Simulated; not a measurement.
Wanted: the native input for a run.

```
Task                                : band structure
Functional                          : LDA
Potentials or basis                 : built-in PAW
Cutoff                              : 420 eV (not typed: the program's choice for these potentials)
k mesh                              : 7 × 7 × 7
Occupations                         : fermi-dirac, width 0.05 eV
Spin                                : non-collinear spin, ferromagnetic start, spin-orbit coupling
Starting moments                    : [[0.0, 0.0, 7.0], [0.0, 0.0, 0.0], [0.0, 0.0, 0.0], [0.0, 0.0, 0.0], [0.0, 0.0, 1.0]] μB
Path                                : [["G", "X", "Y", "S", "G", "Z", "S1", "N", "P", "Y1", "Z"], ["X", "P"]]
Points for each segment of the path : 14
```

Crystal: EuNiGe3.

```
Eu Ge Ni
1.0
    -2.16576    2.16576    4.90648
     2.16576   -2.16576    4.90648
     2.16576    2.16576   -4.90648
Eu Ge Ni
1 3 1
Direct
  0.00163 0.00163 0.00000
  0.58318 0.58318 0.00000
  0.74737 0.24737 0.50000
  0.24737 0.74737 0.50000
  0.34594 0.34594 0.00000
```

The cell is a database's computed one.

One way to write it, as run:

input.yaml

```yaml
crystal:
  lattice:
    - [-2.16576158, 2.16576158, 4.90647987]
    - [2.16576158, -2.16576158, 4.90647987]
    - [2.16576158, 2.16576158, -4.90647987]
  atoms:
    - { symbol: Eu, position: [0.00163299, 0.00163299, 0.0], spin: 7.0, spin_axis: [0.0, 0.0, 7.0] }
    - { symbol: Ge, position: [0.58318451, 0.58318451, 0.0] }
    - { symbol: Ge, position: [0.74737291, 0.24737291, 0.5] }
    - { symbol: Ge, position: [0.24737291, 0.74737291, 0.5] }
    - { symbol: Ni, position: [0.34593768, 0.34593768, 0.0], spin: 1.0, spin_axis: [0.0, 0.0, 1.0] }
hamiltonian:
  xc: lda
  pseudopotentials: { kind: paw_fr }
magnetization:
  noncollinear: true
  spin_orbit: true
kpoints:
  mp_grid: { grid: [7, 7, 7] }
  band_path:
    path:
      - [[0.0, 0.0, 0.0], [0.0, 0.0, 0.5], [-0.0974207014, 0.0974207014, 0.5], [-0.2987103507, 0.2987103507, 0.2987103507], [0.0, 0.0, 0.0], [0.5, 0.5, -0.5], [0.2987103507, 0.7012896493, -0.2987103507], [0.0, 0.5, 0.0], [0.25, 0.25, 0.25], [0.5, 0.5, -0.0974207014], [0.5, 0.5, -0.5]]
      - [[0.0, 0.0, 0.5], [0.25, 0.25, 0.25]]
    npoints: 14
scf:
  occupations: { method: fermi_dirac, width: 0.05 }
  n_extra_bands: 12
output:
  forces: true
  stress: true
  eigenvalues: true
  fatbands: true
```

Potentials or basis: built-in PAW.

The run is started by

```bash
$ dft run input.yaml --threads 2 --pin off --max-ram 5632MiB --backend cpu --events-out ev --progress --plain --runs-dir out
```

Results of the run:

- Pressure: -5.7 GPa
- Largest force: 0.239 eV/Å
- Band gap on the k mesh: none (metal or under the smearing width)
- Net moment: 6.65 μB per cell
- Absolute moment: 6.86 μB per cell

Caveat: without U or exact exchange the f levels are misplaced, which can close gaps and shift moments and volumes; the PAW data sets come from PBE, with cores solved anew for the run's functional, which leaves a small shift of forces and pressure; the thresholds are loose for stress.

Run time: 2 min on 2 threads of AMD EPYC 9R45 96-Core Processor (Zen 5), with other jobs on the host, peak memory 1.6 GiB.
